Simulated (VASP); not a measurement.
# Relaxed cell and band gap: assorted systems

PBE, VASP 6.6.1. ENCUT (eV): 600. Cutoff, mesh and other numerical settings are chosen for each system.

| System | Space group | Volume (Å³/atom) | Gap, path and mesh (eV) |
|---|---|---|---|
| C | P6_3/mmc | 10.47 | 0.00 |
| C | Fd-3m | 5.69 | 4.12 |
| BN | P6_3/mmc | 10.95 | 4.49 |
| PbO | P4/nmm | 22.68 | 1.73 |
| Si | Fd-3m | 20.45 | 0.61 |
| WS₂ | P6_3/mmc | 21.44 | 1.61 |
| Ti | P6_3/mmc | 17.35 | 0.00 |

Limits: noted for C, BN, PbO, WS₂: without a dispersion term, layers or chains that it would hold together drift apart; spin-orbit coupling is left out, which matters most with heavy elements; A zero or tiny gap at this level doesn't show that the crystal is a metal.

## Input for Si (Fd-3m)

INCAR.step1:
```
ALGO = Normal
EDIFF = 1E-7
EDIFFG = -0.005
ENCUT = 600
GGA = PE
GGA_COMPAT = False
IBRION = 2
ISIF = 3
ISMEAR = 0
LASPH = True
LCHARG = False
LREAL = False
LWAVE = False
NELM = 150
NSW = 60
PREC = Accurate
SIGMA = 0.02
```

INCAR.step2, as INCAR.step1 but for:
```
- NSW = 60
+ NSW = 40
```

INCAR.step3, as INCAR.step2 but for:
```
- EDIFFG = -0.005
- IBRION = 2
- ISIF = 3
- NSW = 40
+ ISIF = 2
+ NBANDS = 11
```

KPOINTS:
```
k-points
0
Gamma
  7 7 7
```

KPOINTS_OPT:
```
path GXWKGLUWLK,UX
8
line-mode
reciprocal
 0.0000000000  0.0000000000  0.0000000000  G
 0.5000000000  0.0000000000  0.5000000000  X

 0.5000000000  0.0000000000  0.5000000000  X
 0.5000000000  0.2500000000  0.7500000000  W

 0.5000000000  0.2500000000  0.7500000000  W
 0.3750000000  0.3750000000  0.7500000000  K

 0.3750000000  0.3750000000  0.7500000000  K
[... 10 lines left out ...]

 0.5000000000  0.2500000000  0.7500000000  W
 0.5000000000  0.5000000000  0.5000000000  L

 0.5000000000  0.5000000000  0.5000000000  L
 0.3750000000  0.3750000000  0.7500000000  K

 0.6250000000  0.2500000000  0.6250000000  U
 0.5000000000  0.0000000000  0.5000000000  X
```

POSCAR.step1:
```
Si
1.0
    0.0000000000      2.7218511865      2.7218511865
    2.7218511865      0.0000000000      2.7218511865
    2.7218511865      2.7218511865      0.0000000000
Si
2
Direct
    0.5000000000      0.5000000000      0.5000000000
    0.7500000000      0.7500000000      0.7500000000
```

Commands (each step's output is kept before the next begins):
```
cat potpaw_PBE.64/Si/POTCAR > POTCAR
cp INCAR.step1 INCAR
cp POSCAR.step1 POSCAR
mpirun -np 1 vasp_std > vasp.out
cp CONTCAR POSCAR
rm WAVECAR CHG
cp INCAR.step2 INCAR
mpirun -np 1 vasp_std > vasp.out
cp CONTCAR POSCAR
rm WAVECAR CHG
cp INCAR.step3 INCAR
mpirun -np 1 vasp_std > vasp.out
```

Run times: 7 timed runs behind this (inputs of 2 to 6 atoms) needed 18 s to 32 min of wall time each (median 2.7 min), on 1 to 4 MPI ranks of various AMD EPYC and Intel Xeon processors. The hosts were shared with other jobs.
